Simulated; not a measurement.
# SnSeS (P3m1): single point with PBEsol

Aim: the single point of SnSeS with PBEsol.

Everything below comes from runs of the program. Logs are shortened: lines on timing, memory, paths and dates and some standing lists are left out, and cuts for length are marked.

### 1 The crystal as given

It takes space group P3m1 (No. 156, trigonal). Conventional cell: a = 3.760 Å, b = 3.760 Å, c = 6.364 Å, α = 90.00°, β = 90.00°, γ = 120.00°. Sn (site symmetry 3m) is surrounded by 3 S at 2.61 Å and 3 Se at 2.69 Å. Se (site symmetry 3m) is surrounded by 3 Sn at 2.69 Å. S (site symmetry 3m) is surrounded by 3 Sn at 2.61 Å.

The cell comes from a database or a generator and needn't be the stable form of this composition.

### 2 Single point, PBEsol

The input, input.yaml:

```yaml
crystal:
  lattice:
    - [3.76020271, 0.0, 0.0]
    - [-1.880101355, 3.2564310702, 0.0]
    - [0.0, 0.0, 6.36402501]
  atoms:
    - { symbol: Sn, position: [0.3333333333, 0.6666666667, 0.00764606] }
    - { symbol: Se, position: [0.0, 0.0, 0.7577104] }
    - { symbol: S, position: [0.6666666667, 0.3333333333, 0.23464454] }
kpoints:
  mp_grid: { grid: [5, 5, 2] }
scf:
  occupations: { method: fermi_dirac, width: 0.03 }
hamiltonian:
  xc: pbesol
  pseudopotentials: { kind: all_electron, lapw: { basis_error: 0.002 } }
output:
  forces: true
  stress: true
  eigenvalues: true
```

Potentials or basis: all-electron LAPW, scalar-relativistic.

Command:

```sh
$ dft run input.yaml --threads 2 --pin off --max-ram 8192MiB --backend cpu --events-out ev --progress --plain --runs-dir out
```

The program printed:

```text
Warning: RAYON_NUM_THREADS=2 ignored (pool sized by the plan → 2); use --threads N
LAPW: plane waves up to 7.876 Å⁻¹, error target 2.0e-3 eV per atom; small_component_spin mean_spin; S in spheres of 1.205 Å, 14 of its electrons in bands, Dirac shells []; Se in spheres of 1.288 Å, 24 of its electrons in bands, Dirac shells []; Sn in spheres of 1.403 Å, 22 of its electrons in bands, Dirac shells [] (how accurate: hamiltonian.pseudopotentials.lapw.basis_error, Limitations)
Engine: dft, aarch64-unknown-linux-gnu
Pseudopotentials: kind: all_electron
Pseudopotential: Sn, LAPW, valence charge 22, lapw/all_electron/scalar/gaussian/Sn, Koelling and Harmon's equation, gaussian nucleus
Pseudopotential: Se, LAPW, valence charge 24, lapw/all_electron/scalar/gaussian/Se, Koelling and Harmon's equation, gaussian nucleus
Pseudopotential: S, LAPW, valence charge 14, lapw/all_electron/scalar/gaussian/S, Koelling and Harmon's equation, gaussian nucleus
Functional definition: PBEsol
  exchange = pbesol_x
  correlation = pbesol_c
Crystal: 3 atoms, lattice volume = 77.926 Å³
Basis set: ecut = 236.34512210282594 eV, 651 PW (Γ), exchange–correlation at level 2
Bands: 36, of which v1, the nominal top of the filled ones, is band 30 counted from 1 (29 counted from 0)
Symmetry: 6 space group operations
Space group: P3m1 (ITA 156), of the structure as read, at distance tolerance 4.3e-5 Å
k-points: 10 of 50 (time reversal used)
Non-local potential: Sn, projectors of the file, none
Non-local potential: Se, projectors of the file, none
Non-local potential: S, projectors of the file, none
Initial density: superposition of atomic densities (chi_scale 0.1, normalization cell, long waves kept (reshape's long-wave potential 0.19 eV rms))
Initial wavefunctions: plane waves of lowest kinetic energy (no species holds an atomic orbital)
Functional: x = pbesol(κ = 0.804, μ = 0.12345679012345678), c = pbesol(β = 0.046)
iter 1 solved again at ethr=1.77e-3 eV; its pass at ethr=1.00e-1 eV (dr2=1.06e0 eV) is discarded
SCF iter   1: F=—  HF=-244942.825354 eV  |F-HF|=—  |Δ(HF+E_count)|=         —  Δρ=2.91e-2  dr2=1.06e0  ethr=1.77e-3  ⟨swp⟩=2.0  Hψ=2369  notcnv=0
preconditioner: auto → Resta (q_TF=auto, 2.612 Å⁻¹)  ε∞=2.7  [insulator: Δε(μ)=1.382 eV  Ē_g=16.404 eV  σ=0.030 eV  W_gap=1.00  n_scr=22 (ndim 8)  ℏωp=21.4 eV  f_vac=0.178  D(μ)=0.00/eV (n_scr^D=0)  ε∞_Penn≈2.7]
SCF iter   2: F=—  HF=-244942.458400 eV  |F-HF|=—  |Δ(HF+E_count)|=   3.67e-1  Δρ=1.21e-2  dr2=1.42e-1  ethr=1.77e-3  ⟨swp⟩=2.8  Hψ=1127  notcnv=0
SCF iter   3: F=—  HF=-244942.432233 eV  |F-HF|=—  |Δ(HF+E_count)|=   2.62e-2  Δρ=6.11e-3  dr2=3.74e-2  ethr=2.36e-4  ⟨swp⟩=2.0  Hψ=1110  notcnv=0
iter 4 solved again at ethr=3.01e-6 eV; its pass at ethr=6.23e-5 eV (dr2=1.80e-3 eV) is discarded
SCF iter   4: F=—  HF=-244942.429257 eV  |F-HF|=—  |Δ(HF+E_count)|=         —  Δρ=1.25e-3  dr2=1.80e-3  ethr=3.01e-6  ⟨swp⟩=2.0  Hψ=1843  notcnv=0
the basis was enlarged: its passes take 44.1 KiB over the memory plan, 2 of 2 planned eigensolver slots
SCF iter   5: F=—  HF=-244942.429515 eV  |F-HF|=—  |Δ(HF+E_count)|=   2.58e-4  Δρ=3.02e-4  dr2=1.14e-4  ethr=3.00e-6  ⟨swp⟩=2.1  Hψ=1053  notcnv=0
SCF iter   6: F=—  HF=-244942.429596 eV  |F-HF|=—  |Δ(HF+E_count)|=   8.12e-5  Δρ=1.36e-4  dr2=2.41e-5  ethr=1.91e-7  ⟨swp⟩=3.0  Hψ=1078  notcnv=0
SCF iter   7: F=—  HF=-244942.429607 eV  |F-HF|=—  |Δ(HF+E_count)|=   1.10e-5  Δρ=5.83e-5  dr2=3.73e-6  ethr=4.02e-8  ⟨swp⟩=3.0  Hψ=1069  notcnv=0
SCF iter   8: F=—  HF=-244942.429613 eV  |F-HF|=—  |Δ(HF+E_count)|=   6.23e-6  Δρ=1.93e-5  dr2=4.62e-7  ethr=6.22e-9  ⟨swp⟩=3.0  Hψ=1096  notcnv=0
SCF iter   9: F=-244942.429615 eV  HF=-244942.429615 eV  |F-HF|=9.04e-8  |Δ(HF+E_count)|=   1.31e-6  Δρ=5.41e-6  dr2=4.33e-8  ethr=7.69e-10  ⟨swp⟩=3.0  Hψ=1120  notcnv=0
SCF 1 converged in 9 iterations: F = -244942.429615 eV  dr2 = 4.33e-8
the search or the solves at the SCF's close seem to have found levels that the self-consistency loop had missed (the run counts 1). By its estimate they hold under 1e-12 electrons; where the run keeps them, the occupations were computed again with them
SCF converged after 9 iterations
Free energy (F): -244942.429615 eV
Harris-Foulkes:  -244942.429615 eV  (|F-HF|=9.04e-8)
Internal energy: -244942.429615 eV  (E = F + TS)
E sigma→0 (E₀):  -244942.429615 eV
Fermi energy:    8.327241 eV
--- Per-component energies (eV) ---
  E_band       = -3650.101801
  E_kinetic    = 255221.283032
  E_xc         = -7452.961165
  E_electrostatic = -492710.751482  (all electrons and nuclei)
  E_smearing   = -0.000000  (= −TS)
  E_closure    = 0.000000  (closes the sum)
  E_atoms      = -244928.928198  (free atoms, spherical and without spin; not in F)
  Σ components = -244942.429615   (vs F -244942.429615, Δ=0.00e0)
  Basis errors (estimates in eV, not in F): energy 6.7e-4 per atom: plane waves 6.0e-4 (3.5e-4 summed), levels above the bands 6.0e-119, relativity 5.4e-8, radial functions 6.4e-5, core shells 4.1e-8; eigenvalues (radial functions only) 2.3e-6; not estimated: angular momenta, meshes, grids; target (lapw.basis_error) 2.0e-3; muffin-tin radii S 1.205 Å, Se 1.288 Å, Sn 1.403 Å
--- Forces (eV/Å), atoms counted from 1 ---
  atom   1  Sn     0.00000000     0.00000000    -0.01518345
  atom   2  Se    -0.00000000     0.00000000    -0.02542233
  atom   3  S      0.00000000    -0.00000000     0.04058729
  max |Σ_I F_I| component: 1.85e-5 eV/Å
--- Stress (GPa, compression-positive) ---
       -0.774075      -0.000000       0.000000
        0.000000      -0.774075      -0.000000
        0.000000      -0.000000      -0.377332
  P = ⅓ Tr σ = -0.6418 GPa (-6.418 kbar)
--- Band table (eV; the first three rows and the last of 10) ---
  k-point 0: bands = ["-198.6864", "-196.5467", "-141.6223", "-141.6223", "-141.5674", "-138.3594", "-138.3594", "-138.3349", "-121.0594", "-76.9002", "-76.9002", "-76.8988", "-38.7996", "-38.7996", "-38.7815", "-38.7815", "-38.7740", "-13.2731", "-13.2731", "-13.2386", "-13.2187", "-13.2187", "-5.9201", "-4.1957", "2.0562", "6.8473", "6.8473", "7.4641", "7.7355", "7.7355", "9.0499", "10.9671", "12.6146", "12.6146", "15.7225", "16.8094"]
  k-point 1: bands = ["-198.6864", "-196.5467", "-141.6223", "-141.6223", "-141.5674", "-138.3594", "-138.3594", "-138.3349", "-121.0594", "-76.9002", "-76.9002", "-76.8988", "-38.7997", "-38.7997", "-38.7815", "-38.7815", "-38.7740", "-13.2731", "-13.2731", "-13.2386", "-13.2187", "-13.2187", "-5.8251", "-4.3937", "2.6859", "5.9879", "6.8326", "6.8326", "7.7813", "7.7813", "10.0789", "10.9934", "12.4621", "12.4621", "16.0964", "16.4587"]
  k-point 2: bands = ["-198.6864", "-196.5467", "-141.6223", "-141.6223", "-141.5674", "-138.3594", "-138.3594", "-138.3349", "-121.0594", "-76.9003", "-76.9002", "-76.8988", "-38.7996", "-38.7994", "-38.7816", "-38.7815", "-38.7738", "-13.2930", "-13.2596", "-13.2317", "-13.2219", "-13.2147", "-5.5173", "-3.9423", "1.9893", "4.8465", "6.0666", "6.1189", "7.4619", "7.7201", "10.0744", "11.7212", "13.1230", "13.2688", "14.9115", "16.2206"]
  k-point 9: bands = ["-198.6864", "-196.5467", "-141.6223", "-141.6223", "-141.5674", "-138.3594", "-138.3594", "-138.3349", "-121.0594", "-76.9005", "-76.9003", "-76.8987", "-38.7994", "-38.7990", "-38.7817", "-38.7816", "-38.7736", "-13.3165", "-13.2697", "-13.2329", "-13.2018", "-13.1976", "-3.9764", "-3.6681", "0.6170", "3.4218", "4.1758", "4.9712", "7.0747", "7.3066", "9.8146", "12.7248", "12.9716", "13.8533", "14.9269", "16.1365"]
```

Wall time 6.1 s (2 threads of Arm Neoverse V1, shared host); peak memory 0.29 GiB.

What came out:

* Free energy: -244942.4296 eV
* Pressure: -0.6 GPa
* Largest force: 0.041 eV/Å
* Band gap on the k mesh: 1.11 eV, indirect (least direct gap 1.31 eV)

Forces in eV/Å, atoms in the order of the input:
```
Sn   0.000  0.000 -0.015
Se   0.000  0.000 -0.025
S    0.000  0.000  0.041
```

Stress tensor (GPa, compression positive):
```
-0.77  0.00  0.00
 0.00 -0.77  0.00
 0.00  0.00 -0.38
```

Levels at points of the mesh, in eV from the valence-band top:
| k point | band 28 | band 29 | band 30 | band 31 | band 32 | band 33 |
| --- | --- | --- | --- | --- | --- | --- |
| (0.00, 0.00, 0.00) | -0.32 | -0.05 | -0.05 | 1.27 | 3.19 | 4.83 |
| (0.00, 0.00, -0.50) | -0.95 | 0.00 | 0.00 | 2.30 | 3.21 | 4.68 |

Caveat: the k mesh is coarse (spacing up to 0.49 Å⁻¹), so the values aren't converged; spin-orbit coupling is left out, which moves the levels of the heavy elements; an odd mesh through Γ misses points on the zone boundary, where band edges often lie; this functional lacks dispersion, which binds the layers, so the pressure and a relaxed spacing across them are unreliable.
